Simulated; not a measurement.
The calculation used an electronic-structure code, DFT PBE, scalar-relativistic, plane waves, PAW. Cutoff 420 eV, Γ-centred meshes of about 0.25 Å⁻¹ or finer for metals and 0.3 Å⁻¹ for insulators (2π included), Gaussian smearing. Collinear spin where magnetic atoms keep a moment. Cell and atoms relax within the symmetry of the start, first on a coarse mesh.

One candidate of a structure search for LaNiBN was a random cell (P-3m1), with a guessed size and parallel starting moments:

```
La Ni B N
1.0
     4.46080    0.00000    0.00000
    -2.23040    3.86317    0.00000
     0.00000    0.00000    7.10223
La Ni B N
2 2 2 2
Direct
  0.00000 0.00000 0.17537
  0.00000 0.00000 0.82463
  0.33333 0.66667 0.90562
  0.66667 0.33333 0.09438
  0.33333 0.66667 0.15147
  0.66667 0.33333 0.84853
  0.33333 0.66667 0.44624
  0.66667 0.33333 0.55376
```

Question: Where does the relaxation end?

Answer: It goes from P-3m1 at 15.3 Å³/atom to P-3m1 at 19.0 Å³/atom, with no moments. Conventional cell: a = 4.176 Å, c = 10.074 Å. La has 3 N at 2.42 Å, 3 B at 2.71 Å and 3 Ni at 3.20 Å; around Ni lie 1 B at 1.87 Å, 3 B at 2.57 Å, 3 Ni at 2.61 Å and 3 La at 3.20 Å; B is surrounded by 1 N at 1.42 Å, 1 Ni at 1.87 Å, 3 Ni at 2.57 Å and 3 La at 2.71 Å; N has 1 B at 1.42 Å and 3 La at 2.42 Å.

```
La Ni B N
1.0
     4.17581    0.00000    0.00000
    -2.08790    3.61635    0.00000
     0.00000    0.00000   10.07441
La Ni B N
2 2 2 2
Direct
  0.00000 0.00000 0.25833
  0.00000 0.00000 0.74167
  0.33333 0.66667 0.95081
  0.66667 0.33333 0.04919
  0.33333 0.66667 0.13614
  0.66667 0.33333 0.86386
  0.33333 0.66667 0.27720
  0.66667 0.33333 0.72280
```

Question: How far does this end lie above the lowest LaNiBN cell of the search, and what is that cell?

Answer: It lies 0.53 eV/atom above the lowest cell, into which a cell as deposited in COD also relaxes. Space group P4/nmm (No. 129), tetragonal, a = 3.758 Å, c = 7.422 Å. Around La lie 5 N at 2.53–2.66 Å, 4 B at 2.98 Å and 4 Ni at 3.05 Å; around Ni lie 4 B at 2.15 Å, 4 Ni at 2.66 Å and 4 La at 3.05 Å; B has 1 N at 1.45 Å, 4 Ni at 2.15 Å and 4 La at 2.98 Å; N has 1 B at 1.45 Å and 5 La at 2.53–2.66 Å. Counting B, La or Ni atoms around N (for each partner element, those within 1.25 times its shortest distance or 1.15 times the sum of covalent radii, where it is the nearest in units of that sum or under 1.3), the guess's end has N 4 and the lowest cell has N 6. The lowest cell has 13.1 Å³/atom and no gap on its mesh; the guess's end has none either.

A magnetic state wasn't ruled out in cells without spin, among them P-3m1, P4/nmm. The guess's end is held by its symmetry and can be a saddle point. Forms with larger cells weren't tried and may lie lower. Some candidate types were left out of the draw beforehand, so a known form may be missing.

Time and hardware: 5 of the runs behind this (inputs of 8 atoms; 1 unconverged or failed) lasted 2.5 to 5.9 min of wall time each (median 4.3 min), on one thread of Arm Neoverse V1. Launch command: `dft run input.yaml --threads 1 --pin off --max-ram 2560MiB --backend cpu --events-out ev --progress --plain --runs-dir out`. The hosts were shared with other jobs. The program was a development build.
